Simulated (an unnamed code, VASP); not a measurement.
This is a calculation of BaTe for the unnamed code.

File input.yaml:

```yaml
crystal:
  lattice:
    - [4.2048580462, 0.0, 0.0]
    - [0.0, 4.2048580462, 0.0]
    - [0.0, 0.0, 4.2048580462]
  atoms:
    - { symbol: Ba, position: [0.0, 0.0, 0.0] }
    - { symbol: Te, position: [0.5, 0.5, 0.5] }
hamiltonian:
  xc: pbe
  pseudopotentials: { kind: paw }
kpoints:
  mp_grid: { grid: [6, 6, 6] }
scf:
  occupations: { method: fermi_dirac, width: 0.05 }
output:
  forces: true
  stress: true
  eigenvalues: true
```

Potentials or basis: unnamed-code PAW.

Launch:

```bash
$ dft run input.yaml --threads 2 --pin off --max-ram 5120MiB --backend cpu --events-out ev --progress --plain --runs-dir out
```

**Question.** Translate it to VASP 6.6.1. Potentials there: VASP PAW PBE potentials, release 64 (Ba_sv, Te).

**Answer.** As run (the cutoff follows the program's own potentials):

INCAR

```
SYSTEM = BaTe
  PREC = Accurate
  ENCUT = 520
  EDIFF = 1E-7
  ISMEAR = -1
  SIGMA = 0.05
  LREAL = .False.
  LASPH = .True.
  NELM = 80
  ALGO = Normal
  ISIF = 2
  LWAVE = .False.
  LCHARG = .False.
  GGA = PE
  NBANDS = 15
```

KPOINTS

```
Automatic mesh
0
Gamma
  6 6 6
  0 0 0
```

POSCAR

```
BaTe
1.0
    4.2048580462      0.0000000000      0.0000000000
    0.0000000000      4.2048580462      0.0000000000
    0.0000000000      0.0000000000      4.2048580462
Ba Te
1 1
Direct
    0.0000000000      0.0000000000      0.0000000000
    0.5000000000      0.5000000000      0.5000000000
```

Potentials or basis: VASP PAW PBE potentials, release 64 (Ba_sv, Te).

The run is started by

```bash
$ cat potpaw_PBE.64/Ba_sv/POTCAR potpaw_PBE.64/Te/POTCAR > POTCAR
$ mpirun -np 1 vasp_std > vasp.out
```

Both were run:

|  | VASP | unnamed code | unnamed code less VASP |
| --- | --- | --- | --- |
| gap on the k mesh at the Fermi level (eV) | 0.68 | 0.79 | +0.110 |
| least direct gap on the mesh (eV) | 0.94 | 1.05 | +0.108 |
| pressure (GPa) | 1.5 | 1.0 | -0.52 |

With one functional, cell and mesh, what is left measures potentials, basis and numerics. The two sets of potentials don't hold the same shells in valence.

Caveats: spin-orbit coupling is left out, which moves the levels of the heavy elements. A k mesh can miss the band edges.

Run times:

- unnamed code: 0.82 s of wall time on 2 threads of an Arm Neoverse V2, started by `dft run input.yaml --threads 2 --pin off --max-ram 5120MiB --backend cpu --events-out ev --progress --plain --runs-dir out`.

Each run was timed once on a host shared with other jobs, which can slow it. A time includes anything else that the run computed. The unnamed code was a development build. These times show the scale of the cost.
